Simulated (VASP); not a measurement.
Crystal: Si.

```
CELL_PARAMETERS angstrom
0.00000 2.71356 2.71356
2.71356 0.00000 2.71356
2.71356 2.71356 0.00000
ATOMIC_POSITIONS crystal
Si 0.75000 0.75000 0.75000
Si 0.50000 0.50000 0.50000
```

- Program: VASP 6.6.1
- Task: relaxation of cell and atoms
- Functional: PBE
- Potentials or basis: VASP PAW PBE potentials, release 64 (Si)
- Cutoff: 600 eV
- k mesh: 10 × 10 × 10
- Occupations: gaussian, width 0.03 eV
- Spin: no spin polarisation

At the start: pressure 2.1 GPa; volume 19.98 Å³/atom.

Q: Where does the relaxation end?

A: Over 3 steps the energy falls by 3.0 meV/atom and the volume is 20.44 Å³/atom (+2.3 %); space group Fd-3m (No. 227, to 0.05 Å).

Step by step:
| step | energy change (eV) | largest force (eV/Å) | pressure (GPa) | volume (Å³) |
| --- | --- | --- | --- | --- |
| 1 | 0.0000 | 0.0000 | 2.15 | 39.96 |
| 2 | -0.0033 | 0.0000 | -1.34 | 41.53 |
| 3 | -0.0060 | 0.0000 | 0.01 | 40.89 |

Final structure:
```
Si
1.0
     0.00000    2.73430    2.73430
     2.73430    0.00000    2.73430
     2.73430    2.73430    0.00000
Si
2
Direct
  0.75000 0.75000 0.75000
  0.50000 0.50000 0.50000
```

The PBE cell relaxation behind this (2 atoms in its input) took 12 s on one MPI rank of Intel Xeon 6975P-C (Granite Rapids). The command was `mpirun -np 1 vasp_std > vasp.out`. The host was shared, so the time is rough.
